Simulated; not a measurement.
## ZnPd: how the free axis answers a strain

ZnPd, P4/mmm, a = 2.853 Å, c = 3.366 Å. The structure is a Materials Project entry; whether it is the stable form wasn't checked. The program: PBEsol, PAW, 420 eV, Γ-centred 14×14×12 mesh on 2 atoms, Gaussian smearing 0.10 eV; no spin polarisation. Series: biaxial strain in the a-b plane, c and atoms relaxed; x is the strain in per cent. y is the change of c in per cent of 3.366 Å.

| x (%) | y (%) |
| --- | --- |
| -3.0 | 4.22 |
| -2.0 | 2.79 |
| -1.0 | 1.35 |
| 0.0 | 0.00 |
| 1.0 | ? |
| 2.0 | -2.97 |
| 3.0 | -4.91 |

Q: Fit y = c1 x + c2 x² to the other rows, say what c1 measures, and predict the missing y.

A: Least squares on the rows shown. y = −1.492 x − 0.03627 x². With no stress along c, c1 = −2C13/C33 = -1.492. At −2 the volume would not change at all; a value this near to it means that the crystal resists a change of volume much more than one of shape. With a term in x³ added, the coefficient of x becomes -1.373, 8 % less, which shows how far this figure hangs on the form. At x = 1.0 the fit asked for gives -1.53 %. The run gave -1.49 %, so the fit is 0.04 % too low, within the rms miss on the fitted rows (0.11 %).

Wall time of the runs with 2 atoms in the input, where recorded: PBEsol single point, 6.5 s; PBEsol cell relaxation (6 runs), 33 to 51 s each. They ran on one thread (processor not recorded). The times give a sense of scale, and aren't a controlled comparison. The program was a development build.
